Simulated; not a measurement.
# KGdS2, relaxation

Launch command:

```bash
dft run input.yaml --threads 2 --pin off --max-ram 4096MiB --backend cpu --events-out ev --progress --plain --runs-dir out
```

Input:

```yaml
crystal:
  lattice:
    - [0.0, 2.32074111, 14.41470206]
    - [-2.00982214, -1.16037055, 14.41470206]
    - [2.00982214, -1.16037055, 14.41470206]
  atoms:
    - { symbol: S, position: [0.117505, 0.117505, 0.117505] }
    - { symbol: S, position: [0.617505, 0.617505, 0.617505] }
    - { symbol: S, position: [0.382495, 0.382495, 0.382495] }
    - { symbol: S, position: [0.882495, 0.882495, 0.882495] }
    - { symbol: Gd, position: [0.25, 0.25, 0.25], spin: 7.0 }
    - { symbol: Gd, position: [0.75, 0.75, 0.75], spin: -7.0 }
    - { symbol: K, position: [0.0, 0.0, 0.0] }
    - { symbol: K, position: [0.5, 0.5, 0.5] }
kpoints:
  mp_grid: { grid: [5, 5, 5], shift: [0, 0, 0] }
magnetization:
  spin_polarized: true
scf:
  occupations: { method: gaussian, width: 0.0365 }
  lower_state_search: "off"
hamiltonian:
  pseudopotentials: { kind: paw }
  xc: pbe
  hubbard:
    projectors: all-electron-ortho-atomic
    sites: [{ species: Gd, l: f, u: 4.64, j: 0.61 }]
basis:
  ecutwfc: 420
  fft_grid_basis: typed
relax:
  max_steps: 60
  cell: { p_target: 0.0 }
  f_tol: 0.03
output:
  forces: true
  stress: true
  eigenvalues: true
  bader: true
  populations: true
  elf: true
  write_potential: true
  volumetric_format: npy
  dos:
    e_range: [-12, 8]
    de: 0.05
    projected: { site_lists: { Gd: [Gd], K: [K], S: [S] } }
  write_density: true
checkpoint:
  read: saved_state
```

Origin of the cell: a database entry, scaled a little.

The saved state is a converged single point of the same cell, with its larger moments on Gd5 up, Gd6 down.

Steps («new basis» is an SCF on plane waves selected anew at the same cell):

```tsv
step	ΔF (meV/atom)	max force component (eV/Å)	P (GPa)	volume (Å³)	SCF iterations	step was
1	0.0	0.257	3.62	201.70	7	accepted
2	-3.3	0.562	-2.13	220.83	8	accepted
3	-16.0	0.071	-0.30	217.03	6	accepted
4	-17.0	0.008	0.09	214.79	6	accepted
5	-17.0	0.000	0.00	215.07	5	accepted
6	-17.2	0.000	0.01	215.07	6	new basis
```

The starting structure.

Space group R-3m (No. 166); the run's cell has a = 14.600 Å, b = 14.600 Å, c = 14.600 Å, α = 15.82°, β = 15.82°, γ = 15.82°. Shortest distances: Gd–S 2.75 Å, K–S 3.15 Å.

The relaxed structure.

Space group R-3m (No. 166); the run's cell has a = 14.922 Å, b = 14.922 Å, c = 14.922 Å, α = 15.81°, β = 15.81°, γ = 15.81°. Shortest distances: Gd–S 2.80 Å, K–S 3.22 Å.

```
CELL_PARAMETERS angstrom
0.00000 2.37039 14.73269
-2.05281 -1.18519 14.73269
2.05281 -1.18519 14.73269
ATOMIC_POSITIONS crystal
S 0.11724 0.11724 0.11724
S 0.61724 0.61724 0.61724
S 0.38276 0.38276 0.38276
S 0.88276 0.88276 0.88276
Gd 0.25000 0.25000 0.25000
Gd 0.75000 0.75000 0.75000
K 0.00000 0.00000 0.00000
K 0.50000 0.50000 0.50000
```

```
Free energy lowered by                                  : 17.2 meV/atom
Volume change                                           : 6.63 %
Final pressure                                          : 0.01 GPa
Relaxation steps listed                                 : 6
Site moments at the end (small spheres, which read low) : Gd5 +7.0, Gd6 -7.0 μB
Total moment                                            : 0.00 μB
```

Caveats: no spin-orbit coupling, though heavy elements are present; the magnetic state was chosen at the start cell and may not be the lowest after relaxing; the relaxation held the start's symmetry, so the end may be a saddle point.

It ran for 150 s of wall time on 2 CPU thread(s) of a shared host, from a saved density.
